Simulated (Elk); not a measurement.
**AlN under changes of volume**

One of the cells (8.421 Å³/atom); the others are scaled copies at fixed shape and fractional positions:

```
CELL_PARAMETERS angstrom
0.00000 2.03452 2.03452
2.03452 0.00000 2.03452
2.03452 2.03452 0.00000
ATOMIC_POSITIONS crystal
Al 0.50000 0.50000 0.50000
N 0.00000 0.00000 0.00000
```

Measurements of this composition are mostly on another form, of space group No. 186.

| Property | Result |
| --- | --- |
| Program | Elk 11.2.3 (patched build) |
| Functional | LDA |
| Potentials or basis | APW+lo converged |
| rgkmax | 10 |
| k mesh | 11 × 11 × 11 |
| Occupations | fermi-dirac, width 0.05 eV |
| Spin | no spin polarisation |

| volume (Å³/atom) | energy over the lowest point (meV/atom) | gap on the mesh (eV) |
| --- | --- | --- |
| 7.916 | 2.57 | 5.00 |
| 8.085 | 0.00 | 4.80 |
| 8.253 | 3.43 | 4.60 |
| 8.421 | 12.28 | 4.41 |
| 8.590 | 26.01 | 4.22 |
| 8.758 | ? | ? |
| 8.927 | 66.21 | 3.88 |

**Question.** What does the run at 8.758 Å³/atom give?

**Answer.** Energy over the lowest point 44.13 meV/atom; gap on the mesh 4.05 eV.

Worked out: A Birch-Murnaghan fit of order 3 (a polynomial in V^(-2/3)) to the other rows has its minimum at 8.07 Å³/atom with B0 = V·E''(V) = 276 GPa and B' = 4.0. It gives 44.08 meV/atom at 8.758 Å³/atom, against the run's 44.13. A straight line through the other rows of the gap, of slope -9.36 eV per unit of ln V, gives 4.05 eV, against the run's 4.05.

Energies are extrapolated to zero smearing.

Caveats: an odd mesh through Γ misses points on the zone boundary, where band edges often lie; some core charge leaks from the spheres.

Cost: 7 timed runs behind this (LDA equation of state; inputs of 2 atoms) took 34 to 38 s of wall time each (median 36 s), on 2 threads of Arm Neoverse V2. Launch command: `OMP_NUM_THREADS=2 elk`. The hosts were shared with other jobs.
